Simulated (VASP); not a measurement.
The system is ScPt.

```
Sc Pt
1.0
     3.28943    0.00000    0.00000
     0.00000    3.28943    0.00000
     0.00000    0.00000    3.28943
Sc Pt
1 1
Cartesian
  1.6447 1.6447 1.6447
  0.0000 0.0000 0.0000
```

The cell comes from a database or a generator and needn't be the stable form of this composition.

* Program: VASP 6.6.1
* Task: relaxation of cell and atoms
* Functional: LDA
* Potentials or basis: VASP PAW LDA potentials, release 64 (Sc_sv, Pt)
* Cutoff: 600 eV
* k mesh: 12 × 12 × 12
* Occupations: gaussian, width 0.1 eV
* Spin: no spin polarisation

At the start: pressure -7.2 GPa; volume 17.80 Å³/atom.

Where does the relaxation end?

Over 4 steps the energy falls by 20.1 meV/atom and the volume is 16.94 Å³/atom (-4.8 %); space group Pm-3m (No. 221, to 0.05 Å).

Step by step:
| step | energy change (eV) | largest force (eV/Å) | pressure (GPa) | volume (Å³) |
| --- | --- | --- | --- | --- |
| 1 | 0.0000 | 0.0000 | -7.19 | 35.59 |
| 2 | 0.0439 | 0.0000 | 12.77 | 31.64 |
| 3 | -0.0402 | 0.0000 | -0.14 | 33.91 |
| 4 | -0.0402 | 0.0000 | 0.02 | 33.87 |

Final structure:
```yaml
crystal:
  lattice:
    - [3.23554, 0.00000, 0.00000]
    - [0.00000, 3.23554, 0.00000]
    - [0.00000, 0.00000, 3.23554]
  atoms:
    - { symbol: Sc, position: [0.50000, 0.50000, 0.50000] }
    - { symbol: Pt, position: [0.00000, 0.00000, 0.00000] }
```

The LDA cell relaxation behind this (2 atoms in its input) took 81 s on one MPI rank of AMD EPYC 9R14 (Zen 4). The command was `mpirun -np 1 vasp_std > vasp.out`. The host was shared, so the time is rough.
